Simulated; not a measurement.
## Nb: the effect of functional

The system is Nb.

```
Nb
1.0
     0.00000    2.15648    2.15648
     2.15648    0.00000    2.15648
     2.15648    2.15648    0.00000
Nb
1
Direct
  0.00000 0.00000 0.00000
```

This isn't the form of Nb at room conditions, which is bcc.

The cell isn't the ideal one: volume scaled by 1.06.

Alike in all runs:

```yaml
Program: an electronic-structure code
Task: single point
Potentials_or_basis: built-in PAW
k_mesh: 11 × 11 × 11
Occupations: fermi-dirac, width 0.05 eV
Spin: no spin polarisation
```

```tsv
functional	cutoff	pressure (GPa)
LDA	420 eV (not typed: the program's choice for these potentials)	-18.3
PBEsol	420 eV (not typed: the program's choice for these potentials)	-15.0
r2SCAN	500 eV (not typed: the program's choice for these potentials)	?
```

Problem. What does the run with functional r2SCAN give?

Solution. Pressure -10.5 GPa.

Caveats: the PAW data sets come from PBE, with cores solved anew for the run's functional, which leaves a small shift of forces and pressure.

Runs at the PBE level aren't shown here.

Wall time of the runs: LDA single point, 0.9 s; PBEsol single point, 0.94 s; r2SCAN single point, 1.8 s. They ran on 2 threads of Arm Neoverse N1. Each time covers all that its run computed. The hosts were shared, so the times are rough. The program was a development build.
